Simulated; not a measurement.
Crystal: GdB2.

```
Gd B
1.0
     3.30203    0.00000    0.00000
    -1.65102    2.85964    0.00000
     0.00000    0.00000    3.94602
Gd B
1 2
Direct
  0.00000 0.00000 0.00000
  0.33333 0.66667 0.50000
  0.66667 0.33333 0.50000
```

The cell comes from a database or a generator and needn't be the stable form of this composition.

* Program: an electronic-structure code
* Task: relaxation of cell and atoms
* Functional: LDA
* Potentials or basis: built-in PAW
* Cutoff: 420 eV (not typed: the program's choice for these potentials)
* k mesh: 9 × 9 × 7
* Occupations: fermi-dirac, width 0.05 eV
* Spin: collinear spin, ferromagnetic start
* Starting moments: [7.0, 0.0, 0.0] μB
* Hubbard terms: Gd f U = 1 eV

At the start: volume 12.42 Å³/atom.

Question: Where does the relaxation end?

Answer: It ends after 9 steps and the volume is 11.73 Å³/atom (-5.6 %); space group P6/mmm (No. 191, to 0.05 Å); moment 7.23 μB per cell.

The path:
| step | energy change (eV) | largest force (eV/Å) | volume (Å³) |
| --- | --- | --- | --- |
| 1 | 0.0000 | 0.0000 | 37.26 |
| 2 | -0.0206 | 0.0000 | 34.19 |
| 3 | -0.0547 | 0.0000 | 35.07 |
| 4 | -0.0579 | 0.0000 | 35.24 |
| 5 | -0.0579 | 0.0000 | 35.20 |
| 6 | -0.0562 | 0.0000 | 35.20 |
| 7 | -0.0563 | 0.0000 | 35.19 |
| 8 | -0.0562 | 0.0000 | 35.19 |
| 9 | -0.0562 | 0.0000 | 35.19 |

Final structure:
```xyz
3
Lattice="3.2381 0.0000 0.0000 -1.6191 2.8043 0.0000 0.0000 0.0000 3.8752" Properties=species:S:1:pos:R:3 pbc="T T T"
Gd    0.0000    0.0000    0.0000
B     0.0000    1.8695    1.9376
B     1.6191    0.9348    1.9376
```

Caveat: the magnetic or orbital state may not be the lowest; the plane-wave basis is chosen anew once the cell has moved, so the energies of steps on either side of that aren't comparable; a cell with one magnetic atom can't hold antiferromagnetic order, which such compounds often take; the PAW data sets come from PBE, with cores solved anew for the run's functional, which leaves a small shift of forces and pressure.

Run time: the LDA+U cell relaxation behind this (3 atoms in its input) took 30 s of wall time on 2 threads of Arm Neoverse V1, with a peak memory of 0.43 GiB. Command: `dft run input.yaml --threads 2 --pin off --max-ram 5632MiB --backend cpu --events-out ev --progress --plain --runs-dir out`. The host was shared, so the time is rough. The program was a development build.
